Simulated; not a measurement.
# Varying the input for MnAl

The reference input for the program (plane-wave DFT with PAW):

```yaml
crystal:
  lattice:
    - [2.947898, 0.0, 0.0]
    - [0.0, 2.947898, 0.0]
    - [0.0, 0.0, 2.947898]
  atoms:
    - { symbol: Mn, position: [0.5, 0.5, 0.5], spin: 4.0 }
    - { symbol: Al, position: [0.0, 0.0, 0.0] }
basis:
  ecutwfc: 420
kpoints:
  mp_grid: { grid: [6, 6, 6] }
hamiltonian:
  xc: pbe
scf:
  occupations: { method: gaussian, width: 0.1 }
  lower_state_search: "off"
output:
  forces: true
  stress: true
  eigenvalues: true
  populations: true
magnetization:
  spin_polarized: true
```

Command:

```bash
dft run input.yaml --threads 1 --pin off --max-ram 1331MiB --backend cpu --events-out ev --progress --plain --runs-dir out
```

The run converges in 13 SCF iterations on 20 irreducible k-points: pressure -1.14 GPa, no gap, cell moment 1.75 μB.

These settings were drawn at random to show what each does; none of the numbers is a converged property of the crystal. Each trial's input is given as a difference from the reference's; energies are extrapolated to zero smearing where there is one, and pressure is positive in compression. Charged cells sit in a uniform background, and their pressures hang on that convention.

Question: Trial 1:

```diff
 crystal:
   atoms:
-    - { symbol: Mn, position: [0.5, 0.5, 0.5], spin: 4.0 }
+    - { symbol: Mn, position: [0.5, 0.5, 0.5] }
 kpoints:
-  mp_grid: { grid: [6, 6, 6] }
+  mp_grid: { grid: [5, 4, 6] }
 hamiltonian:
-  xc: pbe
+  xc: optb88
 scf:
-  lower_state_search: "off"
+  max_iter: 74
 output:
-  populations: true
+  dos: {}
-magnetization:
-  spin_polarized: true
```

What happens?

Answer: The program refuses the input:

```text
Error: YAML parse error: error: line 14 column 7: hamiltonian.xc: unknown variant `optb88`, expected one of `lda`, `lda-pw`, `pw92`, `pbe`, `pbesol`, `rpbe`, `revpbe`, `blyp`, `pbe0`, `revpbe0`, `b3lyp`, `b3lyp5`, `hse06`, `wpbeh`, `hiss`, `lc_wpbe`, `cam_b3lyp`, `hf`, `r2scan` …
```

Next try, with these keys changed back:

```diff
 hamiltonian:
-  xc: optb88
+  xc: pbe
```

The run converges in 6 SCF iterations on 36 irreducible k-points: energy 146 meV per atom above the reference, pressure -6.05 GPa, no gap. It warns that the mesh lowers the symmetry.

Question: Trial 2:

```diff
 crystal:
   atoms:
-    - { symbol: Mn, position: [0.5, 0.5, 0.5], spin: 4.0 }
+    - { symbol: Mn, position: [0.5, 0.5, 0.5], spin: 1.91 }
 basis:
-  ecutwfc: 420
+  ecutwfc: 260
 kpoints:
-  mp_grid: { grid: [6, 6, 6] }
+  mp_grid: { grid: [4, 4, 4], shift: [0.5, 0.5, 0.5] }
 hamiltonian:
-  xc: pbe
+  xc: pbesol
+  dispersion: d3bj
 scf:
-  occupations: { method: gaussian, width: 0.1 }
+  occupations: { method: fermi_dirac }
+  mixing: { beta: 0.2, ndim: 1, q_tf: 0.56 }
+  initial_density: { chi_scale: 0, normalization: atom }
+  max_iter: 57
+relax:
+  adjacent_minimum: "off"
+  f_tol: -0.01
```

How does this run end?

Answer: The program refuses the input:

```text
Error: invalid value for `relax.f_tol`: must be finite and > 0; got -0.01 eV/Å
```

Next try, with these keys changed back:

```diff
-relax:
-  adjacent_minimum: "off"
-  f_tol: -0.01
```

The run converges in 43 SCF iterations on 4 irreducible k-points: pressure -5.02 GPa, no gap, cell moment 2.00 μB. It warns that the cutoff lies under the recommended one, 420 eV for these potentials; that the state wasn't tested for a lower one.

Question: Trial 3:

```diff
 crystal:
   atoms:
-    - { symbol: Mn, position: [0.5, 0.5, 0.5], spin: 4.0 }
+    - { symbol: Mn, position: [0.5, 0.5, 0.5], spin: 1.91 }
+total_charge: 0.1
```

How does this run end?

Answer: The run converges in 14 SCF iterations on 20 irreducible k-points: pressure 4.07 GPa (with the neutralising background of the charged cell), no gap, cell moment 1.88 μB.

Question: Trial 4:

```diff
 crystal:
   atoms:
-    - { symbol: Mn, position: [0.5, 0.5, 0.5], spin: 4.0 }
+    - { symbol: Mn, position: [0.5, 0.5, 0.5], spin: 1.91 }
 basis:
-  ecutwfc: 420
+  ecutwfc: 690
```

How does this run end?

Answer: The run converges in 18 SCF iterations on 20 irreducible k-points: energy 1.24 meV per atom below the reference, pressure -1.15 GPa, no gap, cell moment 1.75 μB.

Question: Trial 5 (origin moved):

```diff
 crystal:
   atoms:
-    - { symbol: Mn, position: [0.5, 0.5, 0.5], spin: 4.0 }
-    - { symbol: Al, position: [0.0, 0.0, 0.0] }
+    - { symbol: Mn, position: [0.767, 1.252, 0.504] }
+    - { symbol: Al, position: [0.267, 0.752, 0.004] }
+total_charge: 1
 basis:
-  ecutwfc: 420
+  ecutwfc: "18 Ha"
+  precision: f64
 kpoints:
-  mp_grid: { grid: [6, 6, 6] }
+  mp_grid: { grid: [1, 1, 1], shift: [0.5, 0.5, 0.5] }
+  band_path: { path: [[0, 0, 0], [0.5, 0, 0], [0.5, 0.5, 0.5]], npoints: 8 }
 scf:
+  eigensolver: { mixed_precision: false }
+  max_iter: 80
+  convergence: { dr2_threshold: "1e-6 eV" }
 output:
-  populations: true
-magnetization:
-  spin_polarized: true
```

How does this run end?

Answer: The run converges in 10 SCF iterations on 1 irreducible k-point: pressure 58.15 GPa (with the neutralising background of the charged cell), no gap. It warns that the SCF threshold is loose for the forces; that the SCF threshold is loose for the stress.

Question: Trial 6:

```diff
 crystal:
   atoms:
-    - { symbol: Mn, position: [0.5, 0.5, 0.5], spin: 4.0 }
+    - { symbol: Mn, position: [0.5, 0.5, 0.5], spin: 1.91 }
 basis:
-  ecutwfc: 420
+  ecutwfc: 170
+  xc_grid: 2
```

What happens?

Answer: The run converges in 13 SCF iterations on 20 irreducible k-points: energy 13.18 eV per atom above the reference, pressure 13.56 GPa (unreliable at so low a cutoff), no gap, cell moment 3.11 μB. It warns that the cutoff lies under the recommended one, 420 eV for these potentials.

Question: Trial 7 (one atom moved):

```diff
 crystal:
   atoms:
-    - { symbol: Mn, position: [0.5, 0.5, 0.5], spin: 4.0 }
+    - { symbol: Mn, position: [0.5, 0.5678449526, 0.5], spin: 1.91 }
 kpoints:
-  mp_grid: { grid: [6, 6, 6] }
+  mp_grid: { grid: [3, 1, 4] }
 hamiltonian:
-  xc: pbe
+  xc: lda
```

How does this run end?

Answer: The run converges in 19 SCF iterations on 6 irreducible k-points: pressure -9.23 GPa, largest force 0.969 eV/Å, no gap, cell moment 2.01 μB. It warns that the state wasn't tested for a lower one; that the mesh lowers the symmetry.

Question: Trial 8 (origin moved):

```diff
 crystal:
   atoms:
-    - { symbol: Mn, position: [0.5, 0.5, 0.5], spin: 4.0 }
-    - { symbol: Al, position: [0.0, 0.0, 0.0] }
+    - { symbol: Mn, position: [1.144, 1.179, 0.513], spin: 1.91 }
+    - { symbol: Al, position: [0.644, 0.679, 0.013] }
 kpoints:
-  mp_grid: { grid: [6, 6, 6] }
+  mp_grid: { grid: [1, 1, 1], shift: [0.5, 0.5, 0.5] }
+  band_path: { path: [[0, 0, 0], [0.5, 0, 0], [0.5, 0.5, 0.5]], npoints: 8 }
 hamiltonian:
-  xc: pbe
+  xc: pbesol
+  dispersion: d4
 scf:
+  n_extra_bands: 5
```

What happens?

Answer: The run converges in 14 SCF iterations on 1 irreducible k-point: pressure 7.93 GPa, no gap, cell moment 4.00 μB.

Question: Trial 9:

```diff
 crystal:
   atoms:
-    - { symbol: Mn, position: [0.5, 0.5, 0.5], spin: 4.0 }
+    - { symbol: Mn, position: [0.5, 0.5, 0.5], spin: 1.91 }
+total_charge: 0.5
 kpoints:
-  mp_grid: { grid: [6, 6, 6] }
+  mp_grid: { grid: [1, 1, 1] }
 scf:
+  n_extra_bands: 12
+  max_iter: 69
```

What does the program give?

Answer: The run converges in 11 SCF iterations on 1 irreducible k-point: pressure 0.29 GPa (with the neutralising background of the charged cell), no gap, cell moment 2.50 μB.

Question: Trial 10:

```diff
 crystal:
   atoms:
-    - { symbol: Mn, position: [0.5, 0.5, 0.5], spin: 4.0 }
+    - { symbol: Mn, position: [0.5, 0.5, 0.5], spin: 1.91 }
 hamiltonian:
+  dispersion: d4
```

What does the program give?

Answer: The run converges in 18 SCF iterations on 20 irreducible k-points: pressure -5.76 GPa, no gap, cell moment 1.75 μB.

Wall times with 2 atoms in the input, where recorded: PBEsol+D4 single point, 3.3 s; PBEsol+D3(BJ) single point, 5 s; PBE single point (7 runs), 2.3 to 12 s each; PBE+D4 single point, 6.2 s; LDA single point, 7 s. They ran on one thread (processor not recorded). Each time covers all that its run computed. The program was a development build.
